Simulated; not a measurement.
**BeSe under changes of volume**

One of the cells (16.290 Å³/atom); the others are scaled copies at fixed shape and fractional positions:

```xyz
2
Lattice="0.0000 2.5350 2.5350 2.5350 0.0000 2.5350 2.5350 2.5350 0.0000" Properties=species:S:1:pos:R:3 pbc="T T T"
Se    3.8025    3.8025    3.8025
Be    0.0000    0.0000    0.0000
```

| Quantity | Value |
| --- | --- |
| Program | unnamed code |
| Functional | PBE |
| Potentials or basis | all-electron LAPW, scalar-relativistic |
| Cutoff | 284 eV (chosen from the basis error) |
| Basis error allowed | 0.0005 eV/atom |
| k mesh | 9 × 9 × 9 |
| Occupations | fermi-dirac, width 0.05 eV |
| Spin | no spin polarisation |

```csv
volume (Å³/atom),energy over the lowest point (meV/atom),pressure (GPa),gap on the mesh (eV)
15.313,68.47,11.9,2.47
15.639,46.67,9.5,2.52
15.965,29.55,7.3,2.57
16.290,?,?,?
16.616,7.69,3.5,2.66
16.942,2.23,1.9,2.70
17.268,0.00,0.4,2.74
```

Question: What does the run at 16.290 Å³/atom give?

Answer: Energy over the lowest point 16.69 meV/atom; pressure 5.3 GPa; gap on the mesh 2.62 eV.

Worked out: A Birch-Murnaghan fit of order 3 (a polynomial in V^(-2/3)) to the other rows has its minimum at 17.35 Å³/atom, just outside them, with B0 = V·E''(V) = 76 GPa and B' = 3.8. It gives 16.70 meV/atom at 16.290 Å³/atom, against the run's 16.69, and -dE/dV = 5.4 GPa, against 5.3. A straight line through the other rows of the gap, of slope 2.25 eV per unit of ln V, gives 2.61 eV, against the run's 2.62.

Energies are extrapolated to zero smearing.

Caveats: an odd mesh through Γ misses points on the zone boundary, where band edges often lie. Spin-orbit coupling on Se is left out.

Cost: 7 timed runs behind this (PBE single point; inputs of 2 atoms) took 3.9 to 4.5 s of wall time each (median 4.3 s), on one thread of Intel Xeon 6975P-C (Granite Rapids). Launch command: `dft run input.yaml --threads 1 --pin off --max-ram 3072MiB --backend cpu --events-out ev --progress --plain --runs-dir out`. The hosts were shared with other jobs. The program was a development build.
